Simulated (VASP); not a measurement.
# K2S (Fm-3m) in VASP: settings compared, part 2 of 2

VASP 6.6.1.

### Step 3. Phonons, PBE+D3

File POSCAR:

```
K2S
5.2424
    0.000000000000      0.707107328952      0.707107328952
    0.707107328952      0.000000000000      0.707107328952
    0.707107328952      0.707107328952      0.000000000000
K S
2 1
Direct
    0.2500000000      0.2500000000      0.2500000000
    0.7500000000      0.7500000000      0.7500000000
    0.0000000000      0.0000000000      0.0000000000
```

File INCAR.step1:

```
SYSTEM = K2S
PREC = Accurate ; ENCUT = 580
EDIFF = 1E-8 ; ISMEAR = 1
SIGMA = 0.5 ; LREAL = .FALSE.
LASPH = .TRUE. ; NELM = 60
ALGO = Normal ; ISIF = 3
LWAVE = .FALSE. ; LCHARG = .FALSE.
GGA = PE ; IVDW = 11
IBRION = 2 ; NSW = 40
EDIFFG = -0.002
```

File INCAR.step2:

```
SYSTEM = K2S
PREC = Accurate ; ENCUT = 580
EDIFF = 1E-8 ; ISMEAR = 1
SIGMA = 0.5 ; LREAL = .FALSE.
LASPH = .TRUE. ; NELM = 60
ALGO = Normal ; ISIF = 2
LWAVE = .FALSE. ; LCHARG = .FALSE.
GGA = PE ; IVDW = 11
IBRION = 6 ; NFREE = 2
POTIM = 0.015 ; NSW = 1
```

File KPOINTS:

```
Automatic mesh
0
G
  5 5 5
  0 0 0
```

Potentials or basis: VASP PAW PBE potentials, release 64 (K_pv, S).

The run is started by

```
> cat potpaw_PBE.64/K_pv/POTCAR potpaw_PBE.64/S/POTCAR > POTCAR
> cp INCAR.step1 INCAR
> mpirun -np 1 vasp_std > vasp.out
> cp CONTCAR POSCAR
> cp INCAR.step2 INCAR
> mpirun -np 1 vasp_std > vasp.out
```

OUTCAR:

```text
SYSTEM = K2S
   PREC = Accurate
   ENCUT = 580
   EDIFF = 1E-8
   ISMEAR = 1
   LREAL = .FALSE.
   LASPH = .TRUE.
   NELM = 60
   ISIF = 2
   GGA = PE
   IVDW = 11
   IBRION = 6
   NFREE = 2
   POTIM = 0.015
   NSW = 1
 IVDW          = 11

 ion  position               nearest neighbor table
   1  0.250  0.250  0.250-   3 3.21   3 3.21   3 3.21   3 3.21   2 3.71   2 3.71   2 3.71   2 3.71
                             2 3.71   2 3.71
   2  0.750  0.750  0.750-   3 3.21   3 3.21   3 3.21   3 3.21   1 3.71   1 3.71   1 3.71   1 3.71
                             1 3.71   1 3.71
   3  0.000  0.000  0.000-   2 3.21   2 3.21   2 3.21   1 3.21   1 3.21   1 3.21   2 3.21   1 3.21

  LATTYP: Found a face centered cubic cell.
 ALAT       =     7.4215070312

  Lattice vectors:

 A1 = (   0.0000000000,   3.7107535156,   3.7107535156)
 A2 = (   3.7107535156,   0.0000000000,   3.7107535156)
 A3 = (   3.7107535156,   3.7107535156,   0.0000000000)

[... 355 lines left out ...]
      8      -2.1048      2.04792
      9      -2.1047      2.04787
     10      -2.1047      2.04787
     11       0.4400     -0.00000
     12       3.5490     -0.00000
     13       3.5491     -0.00000
     14       5.5674     -0.00000
[... 321 lines left out ...]
  FREE ENERGIE OF THE ION-ELECTRON SYSTEM (eV)
  ---------------------------------------------------
  free  energy   TOTEN  =        -9.8067984209 eV

  energy  without entropy=       -9.8908672974  energy(sigma->0) =       -9.83482138

 INTERNAL STRAIN TENSORS FROM DISPLACED ATOMS
 ============================================

 INTERNAL STRAIN TENSOR FOR ION    1 for displacements in x,y,z  (eV/Angst):
          X           Y           Z          XY          YZ          ZX
  --------------------------------------------------------------------------------
  x     0.00000     0.00000     0.00000     0.00000    -1.52426     0.00000
  y     0.00000    -0.00000     0.00000     0.00000     0.00000    -1.52426
  z     0.00000     0.00000     0.00000    -1.52426     0.00000     0.00000

 INTERNAL STRAIN TENSOR FOR ION    3 for displacements in x,y,z  (eV/Angst):
          X           Y           Z          XY          YZ          ZX
  --------------------------------------------------------------------------------
  x     0.00000     0.00000     0.00000     0.00000     0.00000     0.00000
  y     0.00000     0.00000     0.00000     0.00000     0.00000     0.00000
  z     0.00000     0.00000     0.00000     0.00000     0.00000     0.00000

 Eigenvectors and eigenvalues of the dynamical matrix
 ----------------------------------------------------

   1 f  =    4.809419 THz    30.218473 2PiTHz  160.424961 cm-1    19.890151 meV
             X         Y         Z           dx          dy          dz
      1.855377  1.855377  1.855377    -0.111692   -0.364971   -0.000000
      5.566130  5.566130  5.566130    -0.111692   -0.364971    0.000000
      0.000000  0.000000  0.000000     0.246341    0.804958   -0.000000
[... 43 lines left out ...]
   9 f/i=    0.002870 THz     0.018032 2PiTHz    0.095728 cm-1     0.011869 meV
             X         Y         Z           dx          dy          dz
      1.855377  1.855377  1.855377    -0.019471    0.349439    0.481491
      5.566130  5.566130  5.566130    -0.019471    0.349439    0.481491
      0.000000  0.000000  0.000000    -0.017656    0.316875    0.436620

 ELASTIC MODULI CONTR FROM IONIC RELAXATION (kBar)
 Direction    XX          YY          ZZ          XY          YZ          ZX
 --------------------------------------------------------------------------------
 XX          -0.0000     -0.0000     -0.0000      0.0000      0.0000      0.0000
 YY          -0.0000     -0.0000     -0.0000      0.0000      0.0000     -0.0000
 ZZ          -0.0000     -0.0000     -0.0000      0.0000      0.0000      0.0000
 XY           0.0000      0.0000      0.0000    -33.2372      0.0000      0.0000
 YZ           0.0000      0.0000      0.0000      0.0000    -33.2372     -0.0000
 ZX           0.0000     -0.0000      0.0000      0.0000     -0.0000    -33.2372
 --------------------------------------------------------------------------------
```

OUTCAR.step1:

```text
SYSTEM = K2S
   PREC = Accurate
   ENCUT = 580
   EDIFF = 1E-8
   ISMEAR = 1
   LREAL = .FALSE.
   LASPH = .TRUE.
   NELM = 60
   ISIF = 3
   GGA = PE
   IVDW = 11
   IBRION = 2
[... 287 lines left out ...]
      2     -14.7159      2.00000
      3     -14.7159      2.00000
      4     -14.4820      2.00000
      5     -14.4820      2.00000
      6     -14.4820      2.00000
      7     -11.5444      2.00000
      8      -2.1048      2.04789
      9      -2.1048      2.04789
     10      -2.1048      2.04789
     11       0.4400     -0.00000
     12       3.5490     -0.00000
     13       3.5490     -0.00000
     14       5.5681     -0.00000
[... 185 lines left out ...]
  FREE ENERGIE OF THE ION-ELECTRON SYSTEM (eV)
  ---------------------------------------------------
  free  energy   TOTEN  =        -9.8070306756 eV

  energy  without entropy=       -9.8911002285  energy(sigma->0) =       -9.83505386

 reached required accuracy - stopping structural energy minimisation
```

OSZICAR.step1:

```text
N       E                     dE             d eps       ncg     rms          rms(c)
DAV:   1     0.914646842641E+02    0.91465E+02   -0.90868E+03   280   0.130E+03
DAV:   2    -0.465843079069E+01   -0.96123E+02   -0.93796E+02   346   0.257E+02
DAV:   3    -0.106322937307E+02   -0.59739E+01   -0.59777E+01   346   0.433E+01
[... 30 lines left out ...]
DAV:   5    -0.927429459422E+01    0.13978E-05   -0.76651E-07   328   0.610E-03    0.260E-03
DAV:   6    -0.927429434168E+01    0.25255E-06   -0.61409E-08   292   0.173E-03    0.784E-04
DAV:   7    -0.927429432687E+01    0.14805E-07   -0.24724E-09   230   0.330E-04    0.433E-04
DAV:   8    -0.927429433725E+01   -0.10378E-07   -0.52032E-09   236   0.373E-04    0.175E-04
DAV:   9    -0.927429433164E+01    0.56054E-08   -0.46430E-10   200   0.133E-04
   3 F= -.98070307E+01 E0= -.98350539E+01  d E =-.503023E-04
```

Run time: 3 min. Hardware: 1 thread of Intel Xeon Platinum 8488C (Sapphire Rapids), shared host; peak memory 0.3 GiB.

The run converged, but some of its settings lie outside the range that counts as converged, so its numbers aren't taken as properties of the crystal.

What came out:

```yaml
Relaxed_volume: 34.06 Å³/atom
Relaxed_cell: a = 5.248 Å, b = 5.248 Å, c = 5.248 Å, α = 60.00°, β = 60.00°, γ = 60.00°
Space_group_after_relaxing_to_0.05_Å: Fm-3m (No. 225)
Highest_phonon_frequency_at_Γ_LO-TO_splitting_left_out: 160 cm⁻¹
Dispersion_energy_per_atom: -0.178 eV
```

### Step 4. Band structure, LDA

File POSCAR:

```
K2S
1.0
    0.0000000000      3.7069394613      3.7069394613
    3.7069394613      0.0000000000      3.7069394613
    3.7069394613      3.7069394613      0.0000000000
K S
2 1
Direct
    0.2500000000      0.2500000000      0.2500000000
    0.7500000000      0.7500000000      0.7500000000
    0.0000000000      0.0000000000      0.0000000000
```

File INCAR.step1:

```
SYSTEM = K2S
  PREC = Accurate
  ENCUT = 520
  EDIFF = 1E-6
  ISMEAR = 0
  SIGMA = 0.02
  LREAL = .False.
  LASPH = .True.
  NELM = 80
  ALGO = Fast
  ISIF = 2
  LWAVE = .False.
  LCHARG = .True.
  NBANDS = 19
```

File KPOINTS.step1:

```
regular mesh
0
Gamma
  6 6 6
  0 0 0
```

File INCAR.step2:

```
SYSTEM = K2S
  PREC = Accurate
  ENCUT = 520
  EDIFF = 1E-6
  ISMEAR = 0
  SIGMA = 0.05
  LREAL = .False.
  LASPH = .True.
  NELM = 80
  ALGO = Fast
  ISIF = 2
  LWAVE = .False.
  LCHARG = .False.
  NBANDS = 19
  ICHARG = 11
```

File KPOINTS.step2:

```
path GXWKGLUWLK,UX
10
line-mode
reciprocal
 0.0000000000  0.0000000000  0.0000000000  G
 0.5000000000  0.0000000000  0.5000000000  X

 0.5000000000  0.0000000000  0.5000000000  X
 0.5000000000  0.2500000000  0.7500000000  W

 0.5000000000  0.2500000000  0.7500000000  W
 0.3750000000  0.3750000000  0.7500000000  K

 0.3750000000  0.3750000000  0.7500000000  K
 0.0000000000  0.0000000000  0.0000000000  G

 0.0000000000  0.0000000000  0.0000000000  G
 0.5000000000  0.5000000000  0.5000000000  L

 0.5000000000  0.5000000000  0.5000000000  L
 0.6250000000  0.2500000000  0.6250000000  U

 0.6250000000  0.2500000000  0.6250000000  U
 0.5000000000  0.2500000000  0.7500000000  W

 0.5000000000  0.2500000000  0.7500000000  W
 0.5000000000  0.5000000000  0.5000000000  L

 0.5000000000  0.5000000000  0.5000000000  L
 0.3750000000  0.3750000000  0.7500000000  K

 0.6250000000  0.2500000000  0.6250000000  U
 0.5000000000  0.0000000000  0.5000000000  X
```

Potentials or basis: VASP PAW LDA potentials, release 64 (K_sv, S).

The run is started by

```
> cat potpaw_LDA.64/K_sv/POTCAR potpaw_LDA.64/S/POTCAR > POTCAR
> cp INCAR.step1 INCAR
> cp KPOINTS.step1 KPOINTS
> mpirun -np 1 vasp_std > vasp.out
> cp INCAR.step2 INCAR
> cp KPOINTS.step2 KPOINTS
> mpirun -np 1 vasp_std > vasp.out
```

It took 4.9 min on 1 thread of AMD EPYC 7R43 (Zen 3), shared host; peak memory 0.26 GiB.

The run converged. Its results:

```yaml
Band_gap_on_the_k_mesh: 2.10 eV, indirect (least direct gap 2.31 eV)
Band_gap_along_the_path: 2.10 eV, indirect (least direct gap 2.31 eV)
```

Levels at the corners of the path, in eV from the valence-band top:
```tsv
point	band 10	band 11	band 12	band 13	band 14	band 15
Γ	-0.20	-0.20	-0.20	2.10	5.27	5.27
X	-0.79	0.00	0.00	3.29	5.04	6.36
X	-0.79	0.00	0.00	3.29	5.04	6.36
W	-0.41	-0.41	-0.02	3.50	5.53	5.53
W	-0.41	-0.41	-0.02	3.50	5.53	5.53
K	-0.59	-0.22	-0.02	3.52	5.21	6.07
K	-0.59	-0.22	-0.02	3.52	5.21	6.07
Γ	-0.20	-0.20	-0.20	2.10	5.27	5.27
Γ	-0.20	-0.20	-0.20	2.10	5.27	5.27
L	-0.66	-0.07	-0.07	4.50	4.74	5.61
L	-0.66	-0.07	-0.07	4.50	4.74	5.61
U	-0.59	-0.22	-0.02	3.52	5.21	6.07
U	-0.59	-0.22	-0.02	3.52	5.21	6.07
W	-0.41	-0.41	-0.02	3.50	5.53	5.53
W	-0.41	-0.41	-0.02	3.50	5.53	5.53
L	-0.66	-0.07	-0.07	4.50	4.74	5.61
L	-0.66	-0.07	-0.07	4.50	4.74	5.61
K	-0.59	-0.22	-0.02	3.52	5.21	6.07
U	-0.59	-0.22	-0.02	3.52	5.21	6.07
X	-0.79	0.00	0.00	3.29	5.04	6.36
```

Caveat: the log is that of the step along the path at fixed density, whose energy, stress, charges and moments have no meaning.

### Step 5. Band structure, HSE06

POSCAR is that of step 4.

File INCAR.step1:

```
ALGO = Normal
EDIFF = 1E-5
ENCUT = 520
GGA = PE
ISIF = 2
ISMEAR = 0
KPAR = 4
LASPH = True
LCHARG = False
LREAL = False
LWAVE = True
NELM = 100
PREC = Accurate
SIGMA = 0.02
```

File INCAR.step2:

```
ALGO = Normal
EDIFF = 1E-7
ENCUT = 520
GGA = PE
HFSCREEN = 0.2
ISIF = 2
ISMEAR = 0
ISTART = 1
KPAR = 4
LASPH = True
LCHARG = False
LHFCALC = True
LREAL = False
LWAVE = False
NELM = 100
PREC = Accurate
PRECFOCK = Fast
SIGMA = 0.02
```

File KPOINTS:

```
k-points
0
Gamma
  4 4 4
```

File KPOINTS_OPT:

```
path GXWKGLUWLK,UX
10
line-mode
reciprocal
 0.0000000000  0.0000000000  0.0000000000  G
 0.5000000000  0.0000000000  0.5000000000  X

 0.5000000000  0.0000000000  0.5000000000  X
 0.5000000000  0.2500000000  0.7500000000  W

 0.5000000000  0.2500000000  0.7500000000  W
 0.3750000000  0.3750000000  0.7500000000  K

 0.3750000000  0.3750000000  0.7500000000  K
 0.0000000000  0.0000000000  0.0000000000  G

 0.0000000000  0.0000000000  0.0000000000  G
 0.5000000000  0.5000000000  0.5000000000  L

 0.5000000000  0.5000000000  0.5000000000  L
 0.6250000000  0.2500000000  0.6250000000  U

 0.6250000000  0.2500000000  0.6250000000  U
 0.5000000000  0.2500000000  0.7500000000  W

 0.5000000000  0.2500000000  0.7500000000  W
 0.5000000000  0.5000000000  0.5000000000  L

 0.5000000000  0.5000000000  0.5000000000  L
 0.3750000000  0.3750000000  0.7500000000  K

 0.6250000000  0.2500000000  0.6250000000  U
 0.5000000000  0.0000000000  0.5000000000  X
```

Potentials or basis: VASP PAW PBE potentials, release 64 (K_sv, S).

The run is started by

```
> cat potpaw_PBE.64/K_sv/POTCAR potpaw_PBE.64/S/POTCAR > POTCAR
> cp INCAR.step1 INCAR
> mpirun -np 4 vasp_std > vasp.out
> cp INCAR.step2 INCAR
> mpirun -np 4 vasp_std > vasp.out
```

Run time: 15 min. Hardware: 4 MPI ranks of Intel Xeon Platinum 8488C (Sapphire Rapids), shared host; peak memory 0.37 GiB.

The run converged. Its results:

| Property | Result |
| --- | --- |
| Free energy | -10.8739 eV |
| Pressure | 0.1 GPa |
| Band gap on the k mesh | 3.32 eV, indirect (least direct gap 3.50 eV) |
| Band gap along the path | 3.32 eV, indirect (least direct gap 3.50 eV) |

Levels at the corners of the path, in eV from the valence-band top:
```
point  band 9  band 10  band 11  band 12  band 13  band 14  band 15  band 16
    Γ  -10.61    -0.18    -0.18    -0.18     3.32     6.72     6.72     8.77
    X  -10.33    -0.76     0.00     0.00     4.46     6.47     7.82     8.02
    X  -10.33    -0.76     0.00     0.00     4.46     6.47     7.82     8.02
    W  -10.32    -0.39    -0.39    -0.02     4.70     6.97     6.97     7.87
    W  -10.32    -0.39    -0.39    -0.02     4.70     6.97     6.97     7.87
    K  -10.33    -0.56    -0.21    -0.01     4.71     6.62     7.52     7.90
    K  -10.33    -0.56    -0.21    -0.01     4.71     6.62     7.51     7.91
    Γ  -10.61    -0.18    -0.18    -0.18     3.32     6.72     6.72     8.77
    Γ  -10.61    -0.18    -0.18    -0.18     3.32     6.72     6.72     8.77
    L  -10.38    -0.64    -0.06    -0.06     5.74     6.08     6.97     6.97
    L  -10.38    -0.64    -0.06    -0.06     5.74     6.08     6.97     6.97
    U  -10.33    -0.56    -0.21    -0.01     4.71     6.62     7.51     7.90
    U  -10.33    -0.56    -0.21    -0.01     4.71     6.62     7.51     7.92
    W  -10.32    -0.39    -0.39    -0.02     4.70     6.97     6.97     7.87
    W  -10.32    -0.39    -0.39    -0.02     4.70     6.97     6.97     7.87
    L  -10.38    -0.64    -0.06    -0.06     5.74     6.08     6.97     6.97
    L  -10.38    -0.64    -0.06    -0.06     5.74     6.08     6.97     6.97
    K  -10.33    -0.56    -0.21    -0.01     4.71     6.62     7.55     7.97
    U  -10.33    -0.56    -0.21    -0.01     4.71     6.62     7.51     7.91
    X  -10.33    -0.76     0.00     0.00     4.46     6.47     7.82     8.02
```

Caveat: the PAW data sets were made with another functional, which shifts forces and pressure a little.

### Step 6. For comparison

An earlier run on the cell as given: functional PBE; potentials or basis VASP PAW PBE potentials, release 64 (K_sv, S); cutoff 520 eV; k mesh 6 × 6 × 6; occupations fermi-dirac, width 0.05 eV; no spin polarisation.

- Pressure: 0.4 GPa
- Band gap on the k mesh: 2.37 eV, indirect (least direct gap 2.56 eV)

### Step 7. Summary

| task | level | potentials or basis | k mesh | cutoff (eV) | smearing | ladder | GW scheme | GW iterations | cutoff of the response function | frequency points | gap on the mesh (eV) | pressure (GPa) |
| --- | --- | --- | --- | --- | --- | --- | --- | --- | --- | --- | --- | --- |
| G0W0 quasiparticle levels | LDA | VASP PAW LDA potentials, release 64 (K_sv_GW, S_GW) | 4 × 4 × 4 | 500 | gaussian 0.01 eV | free | G0W0 | 1 | 120 | 50 | - | - |
| band structure | LDA | VASP PAW LDA potentials, release 64 (K_sv, S) | 6 × 6 × 6 | 520 | gaussian 0.02 eV | free | - | - | - | - | 2.10 | - |
| band structure | HSE06 | VASP PAW PBE potentials, release 64 (K_sv, S) | 4 × 4 × 4 | 520 | gaussian 0.02 eV | free | - | - | - | - | 3.32 | 0.1 |
| single point | PBE | VASP PAW PBE potentials, release 64 (K_sv, S) | 6 × 6 × 6 | 520 | fermi-dirac 0.05 eV | - | - | - | - | - | 2.37 | 0.4 |

Alike in all rows: no spin polarisation; cell as given.

Caveats: bands, screening cutoff and mesh are small and nothing is extrapolated, so the quasiparticle values aren't converged (some runs); the PAW data sets were made with another functional, which shifts forces and pressure a little (some runs).

Absolute energies hang on the potentials; compare differences alone.
